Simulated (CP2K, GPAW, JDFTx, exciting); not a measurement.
**InP: programs and potentials compared**

```
In P
1.0
     4.14435    0.00000    0.00000
     2.07218    3.58911    0.00000
     2.07218    1.19637    3.38385
In P
1 1
Cartesian
  0.0000 0.0000 0.0000
  6.2165 3.5891 2.5379
```

Alike in all runs: task single point; functional PBEsol; k mesh 8 × 8 × 8; occupations gaussian, width 0.05 eV; no spin polarisation; no spin-orbit coupling. Pressure is positive in compression and, in plane waves, holds the error of the finite cutoff.

| program and potentials | plane-wave cutoff (eV) | notes | band gap (eV) | pressure (GPa) |
| --- | --- | --- | --- | --- |
| exciting, all-electron LAPW+lo, shipped species files, valence relativity iora* | - | - | 0.61 | - |
| CP2K, POTENTIAL_UZH In GTH-PBE-q13, P GTH-PBE-q5; TZVP-MOLOPT-PBE-GTH basis | - | atomic basis; potentials made for PBE | 0.59 | 1.59 |
| JDFTx, PseudoDojo-SR-PBEsol-0.4.1-standard with smoothed tails | 952 | - | 0.61 | 0.70 |
| GPAW, PAW data sets generated for this functional | 600 | - | 0.61 | 0.36 |

The band gap spans 0.59 (CP2K, POTENTIAL_UZH In GTH-PBE-q13, P GTH-PBE-q5; TZVP-MOLOPT-PBE-GTH basis) to 0.61 eV (JDFTx, PseudoDojo-SR-PBEsol-0.4.1-standard with smoothed tails), with all-electron results at 0.61. The pressure spans 0.36 (GPAW, PAW data sets generated for this functional) to 1.59 GPa (CP2K, POTENTIAL_UZH In GTH-PBE-q13, P GTH-PBE-q5; TZVP-MOLOPT-PBE-GTH basis). Rows in atomic bases carry the error of their basis and grid, which can be large.

Differences between rows come from potentials, basis sets and numerical settings, since the functional is the same but for its coding. Runs on potential files found faulty are left out.

The band gap of InP is nearly the same in all the runs, from 0.59 to 0.61 eV, whereas the pressure varies from 0.36 to 1.59 GPa. At fixed geometry the gap depends mainly on the relative energies of the P 3p-like valence-band top and the antibonding, In 5s-rich conduction-band bottom, which these descriptions reproduce alike. Pressure instead probes how the total energy changes with volume, so small differences in core treatment or basis completeness show up more strongly.

The agreement doesn't make the gap physically accurate: it is far below the experimental one, chiefly because the Kohn–Sham gap of a semilocal functional lacks the derivative discontinuity. Spin-orbit coupling would not repair this, since splitting the valence-band top narrows the gap further.

The positive pressures suggest that the cell is slightly compressed relative to its PBEsol equilibrium, though their spread leaves the size of the expansion uncertain. Relaxation would probably lower the gap a little, as expansion weakens the s–s repulsion that raises the conduction-band edge.

Wall-clock times with 2 atoms in the input: PBEsol single point in GPAW, 20 s, on one thread. The hosts were shared with other jobs, which can slow a run.
